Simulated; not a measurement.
**Structure relaxation of Mg₂Si**

These are results of an electronic-structure code, DFT PBE, scalar-relativistic, plane waves, PAW, not measurements. Cutoff 420 eV, Γ-centred k mesh, Gaussian smearing, no spin polarisation in the final step.

This is the end of a relaxation of cell and atoms.

```
Mg Si
1.0
     4.17693    0.00000    0.00000
     0.00000    4.17693    0.00000
     0.00000    0.00000    6.93350
Mg Si
4 2
Direct
  0.50000 0.50000 0.00000
  0.50000 0.00000 0.35858
  0.00000 0.00000 0.00000
  0.00000 0.50000 0.64142
  0.50000 0.00000 0.74533
  0.00000 0.50000 0.25467
```

Energies over the elements count from the elements' standard structures at the same level, with no empirical corrections.

Task: What space group does it have?

Result: P4/nmm (No. 129). Conventional cell: a = 4.177 Å, c = 6.933 Å. Mg on Wyckoff site a (2 atoms of the primitive cell) is coordinated by 4 Si at 2.73 Å, 4 Mg at 2.95 Å and 4 Mg at 3.25 Å; Mg on Wyckoff site c (2 atoms of the primitive cell) has 1 Si at 2.68 Å and 4 Si at 3.04 Å (next Mg at 3.25 Å); Si is coordinated by 5 Mg at 2.68–2.73 Å and 4 Mg at 3.04 Å.

Task: How far does it lie from the elements in energy?

Result: -0.07 eV/atom.

Task: Is it a metal?

Result: Yes, bands cross the Fermi level on the 10×10×6 mesh.

The final run used a 10×10×6 mesh on its 6-atom cell and 0.10 eV smearing. For metals, differences of a few meV/atom aren't resolved.

This form isn't the usual stable structure of the compound.

Cost: 2 runs of about 1.5 core-minutes in all, on Arm Neoverse V1 (shared hosts).